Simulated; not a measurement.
## Relativity in ScCu

```
CELL_PARAMETERS angstrom
3.25600 0.00000 0.00000
0.00000 3.25600 0.00000
0.00000 0.00000 3.25600
ATOMIC_POSITIONS crystal
Sc 0.50000 0.50000 0.50000
Cu 0.00000 0.00000 0.00000
```

Atoms are numbered in the order listed.

The cell is COD entry 1523972, as deposited and not checked against the literature; nothing was relaxed.

One fixed cell is solved with PBE by all-electron LAPW under different relativistic treatments. Pressure is positive in compression.

Settings: a Γ-centred 11×11×11 k mesh, Fermi–Dirac smearing of 0.05 eV, basis error target 0.5 meV/atom, no spin polarisation.

```json
{"setting": "scalar-relativistic", "P (GPa)": "0.19", "lowest level at Γ above −25 eV, from the valence-band top or, without a gap, the Fermi level (eV)": "-7.09"}
{"setting": "non-relativistic", "P (GPa)": "?", "lowest level at Γ above −25 eV, from the valence-band top or, without a gap, the Fermi level (eV)": "?"}
{"setting": "with spin–orbit coupling", "P (GPa)": "0.18", "lowest level at Γ above −25 eV, from the valence-band top or, without a gap, the Fermi level (eV)": "-7.09"}
```

Problem. What belongs in the row "non-relativistic", column "P (GPa)"?

Solution. 1.81.

Problem. Give the missing entry: row "non-relativistic", column "lowest level at Γ above −25 eV, from the valence-band top or, without a gap, the Fermi level (eV)".

Solution. -6.91.

Cost: 3 timed runs behind this (inputs of 2 atoms) took 15 s to 2.3 min of wall time each, on one thread of Arm Neoverse V2 (where recorded). Launch command of the longest: `dft run input.yaml --threads 1 --pin off --max-ram 2048MiB --backend cpu --events-out ev --progress --plain --runs-dir out`. Some hosts were shared, and the program was a development build.
